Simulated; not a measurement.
ZnS with hydrogen replacing S: Gradients around a point defect

Defect: hydrogen replacing S, cell charge +1, 24 atoms; a supercell of ZnS (space group P6_3mc) built from an entry of the Crystallography Open Database (COD), with all atoms left at the host's positions.

```cif
data_Zn12HS11
_symmetry_space_group_name_H-M 'P31m'
_symmetry_Int_Tables_number 157
_cell_length_a 6.6211
_cell_length_b 6.6211
_cell_length_c 12.5200
_cell_angle_alpha 90.000
_cell_angle_beta 90.000
_cell_angle_gamma 120.000
loop_
_atom_site_label
_atom_site_type_symbol
_atom_site_symmetry_multiplicity
_atom_site_Wyckoff_symbol
_atom_site_fract_x
_atom_site_fract_y
_atom_site_fract_z
Zn1 Zn 1 a 0.0000 0.0000 0.0000
Zn2 Zn 2 b 0.3333 0.6667 0.0000
Zn4 Zn 1 a 0.0000 0.0000 0.5000
Zn5 Zn 2 b 0.3333 0.6667 0.5000
Zn7 Zn 3 c 0.3333 0.3333 0.2500
Zn10 Zn 3 c 0.3333 0.0000 0.7500
H H 1 a 0.0000 0.0000 0.1875
S14 S 2 b 0.3333 0.6667 0.1875
S16 S 1 a 0.0000 0.0000 0.6875
S17 S 2 b 0.3333 0.6667 0.6875
S19 S 3 c 0.3333 0.3333 0.4375
S22 S 3 c 0.3333 0.0000 0.9375
```

One atom of each set is listed.

All values are calculated (DFT, PBE, plane waves and PAW, scalar-relativistic, 420 eV cutoff, Γ-centred 3×3×2 k-points, Fermi–Dirac smearing 0.01 eV, cell charge +1), not measured.

Conventions: |V_zz| ≥ |V_yy| ≥ |V_xx|, η = (V_xx − V_yy)/V_zz, C_Q = eQV_zz/h.

Moments used: Q(2H) = 2.858 mb; Q(67Zn) = 122.0 mb; Q(33S) = -69.40 mb.

The last gradient column comes from a run on the pure host: its own cell of 8 atoms at the same lattice, PBE, 10×10×3 k-points, atoms as given. Small differences can come from the two k-meshes.

**Question.** List the sites by distance from the defect with their parameters.

**Answer.** The run is not spin-polarised.

```
site  atoms alike  distance (Å)  to the next image (Å)  V_zz (10²¹ V/m²)     η  C_Q (MHz)  V_zz (η) in the pure host
   H            1          0.00                   6.62            <0.005     –         ≈0             S 0.098 (0.00)
 Zn7            3          2.34                   4.48              8.21  0.14       24.2               0.007 (0.00)
 Zn1            1          2.35                   7.02              9.01  0.00       26.6                0.18 (0.00)
 S14            2          3.82                   3.82             -3.65  0.00       6.13               0.098 (0.00)
 S22            3          3.83                   5.41              2.10  0.09      -3.53                0.18 (0.00)
 S19            3          3.83                   5.41              3.13  0.00      -5.25                0.18 (0.00)
Zn10            3          5.91                   7.03              0.93  0.11       2.75               0.007 (0.00)
 S17            2          7.33                   7.33              1.13  0.00      -1.89               0.098 (0.00)
```

The nearest sites are listed, then the nearest (where missing) and the farthest of each element: 8 of 12 sites, with |V_zz| up to 0.97 on the others.

Against the pure host, among the host's own atoms, the gradient tensor moves most on Zn1 at 2.35 Å, by 8.83 along its most changed direction (V_zz from 0.18 to 9.01); on S17, the farthest listed (7.33 Å), it moves by 1.03. On S22 the largest value lies along another axis than in the host, so the two V_zz can't be compared directly. On S14 the defect's part outweighs the host's, and V_zz turns sign along the same axis.

The impurity has 4 Zn at 2.34–2.35 Å.

The defect repeats with the cell of 24 atoms, so it feels its images. S14 and S17 lie about as near to a second image as to the first, so V_zz and η there (zeros too) aren't those beside a lone defect. A uniform background compensates the cell's charge. The neighbours have not yet relaxed around the defect (largest force 0.52 eV/Å), and relaxing can change the values around it severalfold.

Of two timed runs behind this (inputs of 8 to 24 atoms), the shorter needed 47 s of wall time and the longer 66 s, on one thread of Arm Neoverse N1 or Arm Neoverse V2. Launch command: `dft run input.yaml --threads 1 --pin off --max-ram 3072MiB --backend cpu --events-out ev --progress --plain --runs-dir out`. The machines were shared with other jobs. The program was a development build.
